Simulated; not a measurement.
Runs of the program on SnSeS. Symmetry: P3m1, No. 156, trigonal system. The conventional cell has a = 3.760 Å, b = 3.760 Å, c = 6.364 Å, α = 90.00°, β = 90.00°, γ = 120.00°. Around Sn (site symmetry 3m) lie 3 S at 2.61 Å and 3 Se at 2.69 Å. Se (site symmetry 3m) has 3 Sn at 2.69 Å as nearest neighbours. Around S (site symmetry 3m) lie 3 Sn at 2.61 Å. The cell comes from a database or a generator and needn't be the stable form of this composition.

| task | level | k mesh | cutoff (eV) | points for each segment of the path | gap on the mesh (eV) | V0 of scaled cells (Å³/atom) | B0 (GPa) | largest force (eV/Å) |
| --- | --- | --- | --- | --- | --- | --- | --- | --- |
| band structure | PBE0 | 6 × 6 × 4 | 420 | 4 | 2.37 | - | - | 0.25 |
| band structure | PBEsol | 8 × 8 × 4 | 420 | 14 | 0.93 | - | - | (a) |
| equation of state | LDA | 8 × 8 × 4 | 420 | - | - | 25.10 | (b) | - |
| equation of state | PBEsol | 8 × 8 × 4 | 420 | - | - | 25.70 | 68 | - |
| equation of state | r2SCAN | 8 × 8 × 4 | 500 | - | - | 25.95 | 70 | - |

Alike in all rows: potentials or basis built-in PAW; no spin polarisation; cell as given; smearing fermi-dirac 0.05 eV.

Q: Estimate the missing entries.

A: (a) 0.05; (b) 73.

Caveats: the PAW data sets come from PBE, with cores solved anew for the run's functional, which leaves a small shift of forces and pressure; this functional lacks dispersion, which binds the layers, so the pressure and a relaxed spacing across them are unreliable (some runs); the cell was scaled at fixed shape and fractional positions, which overstates the stiffness of a crystal with free parameters, most of all of layers and chains (some runs); spin-orbit coupling is left out, which moves the levels of the heavy elements (some runs).

A k mesh can miss the band edges, and the runs leave out spin-orbit coupling on Se, Sn.

Not every run made on this cell is shown here.

Wall time of the runs with 3 atoms in the input: PBEsol band structure, 11 s on one thread; LDA equation of state, 26 s on one thread; PBEsol equation of state, 30 s on one thread; r2SCAN equation of state, 52 s on one thread; PBE0 band structure, 91 s on one NVIDIA H100 GPU, with 2 threads. They ran on 1 to 2 threads of AMD EPYC 7R13 (Zen 3) or Intel Xeon at 2.3 GHz, plus one NVIDIA H100 GPU for one of the runs. This isn't a like-for-like benchmark. The hosts were shared with other jobs. The program was a development build.
